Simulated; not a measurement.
The system is ThTe.

```
Th Te
1.0
     3.83800    0.00000    0.00000
     0.00000    3.83800    0.00000
     0.00000    0.00000    3.83800
Th Te
1 1
Direct
  0.50000 0.50000 0.50000
  0.00000 0.00000 0.00000
```

Base run:

- Program: an electronic-structure code
- Functional: PBEsol
- Potentials or basis: built-in PAW
- Cutoff: 420 eV
- Density cutoff: 1680 eV
- k mesh: 7 × 7 × 7
- Occupations: fermi-dirac, width 0.05 eV
- Spin: no spin polarisation

Its results: band gap on the k mesh none (metal or under the smearing width); pressure -2.5 GPa.

Question: After a change of settings the same cell gave: band gap on the k mesh none (metal or under the smearing width); pressure -4.0 GPa. Which change was it?
A. functional from PBEsol to BLYP
B. functional from PBEsol to LDA
C. functional from PBEsol to r2SCAN; cutoff from 420 eV to 500 eV; density cutoff from 1680 eV to 2000 eV

Answer: B.

LDA binds more tightly than PBEsol, so the same cell stands under less pressure.

Caveats: spin-orbit coupling is left out, which moves the levels of the heavy elements; the PAW data sets come from PBE, with cores solved anew for the run's functional, which leaves a small shift of forces and pressure.

Not every run made on this cell is shown here.

Wall-clock times with 2 atoms in the input: PBEsol band structure, 1.7 s; BLYP band structure, 1.8 s; LDA band structure, 2.2 s; r2SCAN band structure, 3.7 s. They ran on 2 threads of Arm Neoverse V2. The times give a sense of scale, and aren't a controlled comparison. The hosts were shared, and the program was a development build.
